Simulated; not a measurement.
## Elastic constants of CsI (Fm-3m), step by step

```
Cs I
1.0
     0.00000    3.73005    3.73005
     3.73005    0.00000    3.73005
     3.73005    3.73005    0.00000
Cs I
1 1
Direct
  0.00000 0.00000 0.00000
  0.50000 0.50000 0.50000
```

The conventional cell has a = 7.460 Å, b = 7.460 Å, c = 7.460 Å, α = 90.00°, β = 90.00°, γ = 90.00°. Around Cs (atom 1) lie 6 I at 3.73 Å. I (atom 2) is surrounded by 6 Cs at 3.73 Å.

Computed, not measured; unless marked otherwise by LDA, all-electron LAPW, scalar-relativistic. k mesh 6×6×6, strains of ±0.005, fixed occupations, basis error target 1 meV/atom. The cell was relaxed by PAW under this functional, which moved its volume by -13 % from the database entry's. This phase needn't be the one found at ambient conditions.

The cell is cubic and carries a residual pressure of -0.01 GPa at this level. Each strain component that symmetry leaves independent is applied at ±0.005 and ±0.01, the ions relax wherever a strain frees them, and the stress (tension positive, GPa) is read. Shears are engineering strains, γ = 2ε.

```json
{"strain": "xx", "size": "-0.01", "σxx": "-0.3552", "σyy": "-0.0160", "σzz": "-0.0160", "σyz": "0.0000", "σxz": "0.0000", "σxy": "0.0000"}
{"strain": "xx", "size": "-0.005", "σxx": "-0.1645", "σyy": "-0.0016", "σzz": "-0.0016", "σyz": "0.0000", "σxz": "0.0000", "σxy": "0.0000"}
{"strain": "xx", "size": "+0.005", "σxx": "0.1768", "σyy": "0.0266", "σzz": "0.0266", "σyz": "0.0000", "σxz": "0.0000", "σxy": "0.0000"}
{"strain": "xx", "size": "+0.01", "σxx": "0.3289", "σyy": "0.0404", "σzz": "0.0404", "σyz": "0.0000", "σxz": "0.0000", "σxy": "0.0000"}
{"strain": "yz", "size": "-0.01", "σxx": "0.0129", "σyy": "0.0130", "σzz": "0.0130", "σyz": "-0.0191", "σxz": "0.0000", "σxy": "0.0000"}
{"strain": "yz", "size": "-0.005", "σxx": "0.0127", "σyy": "0.0127", "σzz": "0.0127", "σyz": "-0.0095", "σxz": "0.0000", "σxy": "0.0000"}
{"strain": "yz", "size": "+0.005", "σxx": "0.0127", "σyy": "0.0127", "σzz": "0.0127", "σyz": "0.0095", "σxz": "0.0000", "σxy": "0.0000"}
{"strain": "yz", "size": "+0.01", "σxx": "0.0129", "σyy": "0.0130", "σzz": "0.0130", "σyz": "0.0191", "σxz": "0.0000", "σxy": "0.0000"}
```

The slope is [8(σ(+δ) − σ(−δ)) − (σ(+2δ) − σ(−2δ))]/(12δ), and the program imposes the crystal's symmetry on the matrix.

Problem. What are the independent elastic constants?

Solution. C11 = 34.1, C12 = 2.8, C44 = 1.9 GPa.

Problem. Do they meet the Born conditions?

Solution. C11 − C12 = 31.3, C11 + 2C12 = 39.7 and C44 = 1.9 GPa must all be positive, so the crystal is elastically stable; that says nothing yet of its phonons.

Problem. What moduli does a random aggregate of grains have?

Solution. B = (C11 + 2C12)/3 = 13.2 GPa. G_V = (C11 − C12 + 3C44)/5 = 7.4 and G_R = 5(C11 − C12)C44/(4C44 + 3(C11 − C12)) = 2.9, so G_H = 5.2 GPa. Then E = 9BG/(3B + G) = 13.7 GPa, ν = (3B − 2G)/(6B + 2G) = 0.327 and B/G = 2.56, on the ductile side of Pugh's 1.75 (a rule of thumb, made for metals; it doesn't predict ductility here).

Problem. With the density of 4.157 g/cm³, how fast does sound travel, and what Debye temperature follows?

Solution. 

| direction | slow (m/s) | middle (m/s) | fast (m/s) |
| --- | --- | --- | --- |
| [100] | 678 | 678 | 2864 |
| [110] | 678 | 1940 | 2214 |
| [111] | 1631 | 1631 | 1949 |

The mean of v⁻³ over directions and branches gives v_m = 1090 m/s and θ_D = (ħ/k_B) v_m (6π²n)^(1/3) = 87 K, n being atoms per volume. Young's modulus spans 5 to 34 GPa over directions, and the universal anisotropy index is 7.58.

Problem. How far do the constants move if PAW replaces LAPW in the same cell?

Solution. 

| constant | LAPW (GPa) | PAW (GPa) | difference |
| --- | --- | --- | --- |
| C11 | 34.1 | 34.0 | -0.1 |
| C12 | 2.8 | 2.8 | 0.0 |
| C44 | 1.9 | 1.9 | 0.0 |

Problem. How do the constants change if the ions are clamped to the homogeneous strain?

Solution. None moves by more than 0.3 GPa: by symmetry a homogeneous strain puts no force on these sites.

Problem. What happens at 20 GPa (cell relaxed there)?

Solution. The volume falls to 0.6322 of its value, and C11 = 243.8, C12 = 18.8, C44 = -18.5 GPa (slopes of the stress), in this structure whether or not another phase takes over. The matrix has a negative eigenvalue there, so the lattice is mechanically unstable at that pressure.

Caveats: the frozen-core PAW files of the compared runs were fitted under PBE, their cores solved anew for this functional.

Cost: 4 timed runs behind this (LDA elastic-constant; inputs of 2 atoms) took 50 s to 2.2 min of wall time each, on one thread of Arm Neoverse N1. Launch command: `dft run input.yaml --threads 1 --pin off --max-ram 2560MiB --backend cpu --events-out ev --progress --plain --runs-dir out`. The hosts were shared, so the times are rough. The program was a development build.
